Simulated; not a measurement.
A 6-atom cell of NaOH started from a crystallographic database with hydrogen sites as listed, relaxed with r2SCAN+rVV10. Space group P2_1/m (No. 11), monoclinic; conventional cell a = 3.327 Å, b = 3.469 Å, c = 5.141 Å, β = 101.3°, 9.70 Å³ an atom. Around Na lie 5 O at 2.31–2.50 Å and 3 H at 2.38–2.43 Å; around H lie 1 O at 0.96 Å and 3 Na at 2.38–2.43 Å; around O lie 1 H at 0.96 Å and 5 Na at 2.31–2.50 Å.

```
Na H O
1.0
     3.32582    0.00000    0.08435
     0.00000    3.46911    0.00000
    -1.13329    0.00000    5.01421
Na H O
2 2 2
Direct
  0.69197 0.75000 0.80112
  0.30803 0.25000 0.19888
  0.00709 0.75000 0.41313
  0.99291 0.25000 0.58687
  0.79144 0.75000 0.25801
  0.20856 0.25000 0.74199
```

5 runs of the program on this cell differ in the functional (and in the settings that go with it). Levels are in eV from each run's valence top; v1 is the last filled band, c1 the first empty one.

Run A, mean stress 0.0 GPa (compression positive):
```
point     v2     v1     c1     c2
    Γ  -0.21   0.00  14.20  19.87
    Z  -0.41  -0.41  18.26  18.26
    D  -0.28  -0.28  17.84  17.84
```

Run B, mean stress +4.0 GPa (compression positive):
```
point     v2     v1    c1    c2
    Γ  -0.20   0.00  3.61  9.05
    Z  -0.35  -0.35  7.24  7.24
    D  -0.23  -0.23  6.97  6.97
```

Run C, mean stress -1.2 GPa (compression positive):
```
point     v2     v1    c1    c2
    Γ  -0.20   0.00  3.36  8.77
    Z  -0.36  -0.36  7.02  7.02
    D  -0.24  -0.24  6.71  6.71
```

Run D, mean stress +0.7 GPa (compression positive):
```
point     v2     v1    c1    c2
    Γ  -0.20   0.00  4.30  9.84
    Z  -0.36  -0.36  7.97  7.97
    D  -0.24  -0.24  7.67  7.67
```

Run E, mean stress +1.3 GPa (compression positive):
```
point     v2     v1    c1     c2
    Γ  -0.21   0.00  6.11  11.66
    Z  -0.38  -0.38  9.91   9.91
    D  -0.26  -0.26  9.59   9.59
```

Q: Match the runs to LDA, PBE, r2SCAN, PBE0, Hartree-Fock.

A: A is Hartree-Fock, B is PBE, C is LDA, D is r2SCAN, E is PBE0. In order of the gap: LDA 3.36, PBE 3.61, r2SCAN 4.30, PBE0 6.11, Hartree-Fock 14.20 eV.

Calculated for a static, non-magnetic cell.

The program warns that its thresholds are loose for a hybrid's stress.

The meshes of the hybrids are coarse, so their gaps aren't converged to the digits shown.

Cost: 7 timed runs behind this (inputs of 6 atoms) took 3.7 to 54 s of wall time each (median 30 s), on 2 threads of AMD EPYC 7R13 (Zen 3), plus one NVIDIA H100 GPU for 2 of the runs. For example: LDA single point, 3.7 s on 2 threads; PBE band structure, 3.8 s on 2 threads; r2SCAN single point, 8.8 s on 2 threads; PBE0 single point, 38 s on one NVIDIA H100 GPU, with 2 threads; r2SCAN+rVV10 relaxation, 54 s on 2 threads. Launch command of the longest: `dft run input.yaml --threads 2 --pin off --max-ram 29491MiB --backend cpu --events-out ev --progress --plain --runs-dir out`. The times give a sense of scale, and aren't a controlled comparison. The hosts were shared, so the times are rough. The program was a development build.
